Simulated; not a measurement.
## Deforming LaS

```
La S
1.0
     0.00000    2.92100    2.92100
     2.92100    0.00000    2.92100
     2.92100    2.92100    0.00000
La S
1 1
Direct
  0.00000 0.00000 0.00000
  0.50000 0.50000 0.50000
```

Atoms are numbered in the order listed.

Conventional cell: a = 5.842 Å, b = 5.842 Å, c = 5.842 Å, α = 90.00°, β = 90.00°, γ = 90.00°. La (atom 1) has 6 S at 2.92 Å as nearest neighbours. Around S (atom 2) lie 6 La at 2.92 Å.

The cell is COD entry 9008660, as deposited and not checked against the literature; nothing was relaxed. It is an old determination, and later ones may differ.

No spin–orbit coupling, which matters for the heavy atoms here.

Computed with DFT, PBE, all-electron PAW with datasets made for the crystal, scalar-relativistic.

Settings: a Γ-centred 9×9×9 k mesh, Fermi–Dirac smearing of 0.03 eV, cutoff 280 eV (chosen by the program for this cell), no spin polarisation.

The unchanged cell is at 1.74 GPa.

In a metal, stresses and small energies carry noise from the k mesh.

x, y and z are the Cartesian axes of the cell as listed; fractional coordinates follow a strain, and an engineering shear is twice the off-diagonal strain component.

Problem. With this change (z strained by +1 % at fixed volume), what becomes of the energy and stress?

Solution. Energy change +2 meV/atom; stress change (xx, yy, zz, yz, xz, xy) 0.98, 0.98, -1.82, 0.00, 0.00, 0.00 GPa, compression positive.

Problem. With this change (z strained by -3 % at fixed volume), what becomes of the energy and stress?

Solution. Energy change +22 meV/atom; stress change (xx, yy, zz, yz, xz, xy) -2.65, -2.65, 6.77, 0.00, 0.00, 0.00 GPa, compression positive.

Problem. With this change (atom 2 (S) moved by (0.0000, 0.0000, 0.2000) Å), what becomes of the energy and stress and forces?

Solution. Energy change +67 meV/atom; stress change (xx, yy, zz, yz, xz, xy) 0.08, 0.08, 3.61, 0.00, 0.00, 0.00 GPa, compression positive; change of the force on S2 (0.000, 0.000, -1.382) eV/Å.

Problem. What force constant does this one finite step give for S2 along its displacement (all its periodic images move with it)?

Solution. k = −ΔF·u/|u|² = 6.91 eV/Å², so the force pulls the atom back.

Cost: 4 timed runs behind this (inputs of 2 atoms) took 11 to 20 s of wall time each, on one thread (processor not recorded). The program was a development build.
